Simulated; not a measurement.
# CaCd₂As₂: pressure against volume

CaCd₂As₂, P-3m1, a = 4.446 Å, c = 7.228 Å. The structure is a COD entry; whether it is the stable form wasn't checked. The program: PBE, PAW, 420 eV, Γ-centred 12×12×6 mesh on 5 atoms, Gaussian smearing 0.01 eV; no spin polarisation. Shape and atoms are relaxed at each volume; pressure is positive in compression.

| V (Å³/atom) | P (GPa) |
| --- | --- |
| 23.264 | 3.48 |
| 24.006 | 1.61 |
| 24.749 | 0.02 |
| 25.491 | -1.35 |
| 26.234 | ? |

Q: Take V0 = 24.749 Å³/atom, count pressures from its P0 = 0.02 GPa, fit the third-order Birch–Murnaghan form to the other rows, and predict the missing pressure.

A: With the Eulerian strain f = ½[(V0/V)^(2/3) − 1] and y = (P − P0)/[3f(1 + 2f)^(5/2)], the form is the line y = B0 + 1.5 B0 (B0′ − 4) f. Rows (f, y): 0.02106, 49.4; 0.01026, 49.1; -0.00975, 49.2. Means f = 0.007190, y = 49.233; Σ(Δf)² = 0.0004888, ΣΔfΔy = 0.002467; the slope is their ratio. y = 49.20 + 5.047 f GPa, so B0 = 49.2 GPa and B0′ = 4 + 2 × (5.047)/(3 × 49.20) = 4.07. At V = 26.234, f = -0.01905, y = 49.10 and P = -2.53 GPa. The run gave -2.50 GPa, so the fit is 0.03 GPa too low, a small miss on the scale of the series. The form still works here, 33 % of the fitted range beyond its end.

Wall-clock times with 5 atoms in the input, where recorded: PBE fixed-volume relaxation (4 runs), 4.5 to 4.8 min each; PBE cell relaxation, 7.6 min. They ran on one thread of Intel Xeon at 2.5 GHz (Skylake/Cascade Lake). This isn't a like-for-like benchmark. The hosts were shared, so the times are rough. The program was a development build.
